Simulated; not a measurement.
Runs of the program on CsSnBr3. Symmetry: Pm-3m, No. 221, cubic system. The conventional cell has a = 5.839 Å, b = 5.839 Å, c = 5.839 Å, α = 90.00°, β = 90.00°, γ = 90.00°. Around Cs (site symmetry m-3m) lie 12 Br at 4.13 Å. Around Sn (site symmetry m-3m) lie 6 Br at 2.92 Å. Around Br (site symmetry 4/mmm) lie 2 Sn at 2.92 Å. The cell is a database's computed one.

```tsv
task	level	cell	smearing	gap on the mesh (eV)	pressure (GPa)	relaxed volume (Å³/atom)
relaxation of cell and atoms	RPBE+D3(BJ)	relaxed	fermi-dirac 0.05 eV	1.55	0.0	32.44
relaxation of cell and atoms	PBEsol+D4	relaxed	fermi-dirac 0.05 eV	1.72	0.0	37.23
relaxation of cell and atoms	BLYP+D3(BJ)	relaxed	fermi-dirac 0.05 eV	1.97	0.0	39.81
relaxation of cell and atoms	revPBE+D3(BJ)	relaxed	fermi-dirac 0.05 eV	1.90	0.0	39.76
relaxation of cell and atoms	revPBE+D4	relaxed	fermi-dirac 0.05 eV	1.92	0.0	40.21
relaxation of cell and atoms	RPBE+D4	relaxed	fermi-dirac 0.05 eV	(b)	0.0	(a)
relaxation of cell and atoms	PBEsol+D3(BJ)	relaxed	fermi-dirac 0.05 eV	1.69	0.0	36.59
relaxation of cell and atoms	BLYP+D4	relaxed	fermi-dirac 0.05 eV	2.00	0.0	40.70
single point	PBE	as given	gaussian 0.015 eV	1.88	0.5	-
```

Alike in all rows: potentials or basis built-in PAW; no spin polarisation; k mesh 5 × 5 × 5; cutoff (eV) 420.

Fill in the values left out.

(a) 40.25; (b) 1.93.

Caveats: odd divisions of the mesh miss points on the zone boundary, where band edges often lie, so the gap on the mesh can be too wide; spin-orbit coupling is left out, which moves the levels of the heavy elements; the plane-wave basis is chosen anew once the cell has moved, so the energies of steps on either side of that aren't comparable (some runs); the PAW data sets come from PBE, with cores solved anew for the run's functional, which leaves a small shift of forces and pressure (some runs); the volume moved by over 15 % (some runs).

A k mesh can miss the band edges, and the runs leave out spin-orbit coupling on Br, Cs, Sn.

Time and hardware: 9 timed runs behind this (inputs of 5 atoms) needed 1.2 to 6.4 s of wall time each (median 3.7 s), on 2 threads of Intel Xeon 6975P-C (Granite Rapids) or Intel Xeon Platinum 8488C (Sapphire Rapids). For example: PBE single point, 1.2 s; revPBE+D3(BJ) cell relaxation, 2.9 s; RPBE+D4 cell relaxation, 3.6 s; BLYP+D4 cell relaxation, 4.4 s; PBEsol+D3(BJ) cell relaxation, 4.5 s; RPBE+D3(BJ) cell relaxation, 6.4 s. This isn't a like-for-like benchmark. The hosts were shared with other jobs. The program was a development build.
